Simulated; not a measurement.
K, bcc: geometry optimisation

Theory: DFT, r2SCAN, plane waves (500 eV) with PAW, scalar-relativistic. (PAW data from PBE, frozen cores regenerated.)

k-point mesh 9×9×9, Fermi-Dirac smearing 0.1 eV, no spin polarisation. Cell and atoms relax.

Starting structure:

```yaml
crystal:
  lattice:
    - [-2.61250, 2.61250, 2.61250]
    - [2.61250, -2.61250, 2.61250]
    - [2.61250, 2.61250, -2.61250]
  atoms:
    - { symbol: K, position: [0.00000, 0.00000, 0.00000] }
```

Problem. What cell does the relaxation end in?

Solution. Im-3m with a = 5.340 Å; 76.13 Å³ per atom against 71.32 at the start (6.7 %).

Problem. How much energy does the relaxation gain?

Solution. 4.2 meV per atom.

Path of the relaxation (the plane waves are chosen anew near the end, which can shift the energy a little):

| step | E − E(final) (meV/atom) | V (Å³/atom) | P (GPa) | max force (eV/Å) |
| --- | --- | --- | --- | --- |
| 0 | 4.24 | 71.323 | 0.28 | 0.000 |
| 1 | 3.31 | 71.910 | 0.24 | 0.000 |
| 2 | 0.14 | 76.132 | 0.02 | 0.000 |
| 3 | 0.00 | 76.132 | 0.02 | 0.000 |

Run time: the r2SCAN relaxation behind this needed 24 s on one thread (processor not recorded). The program was a development build.
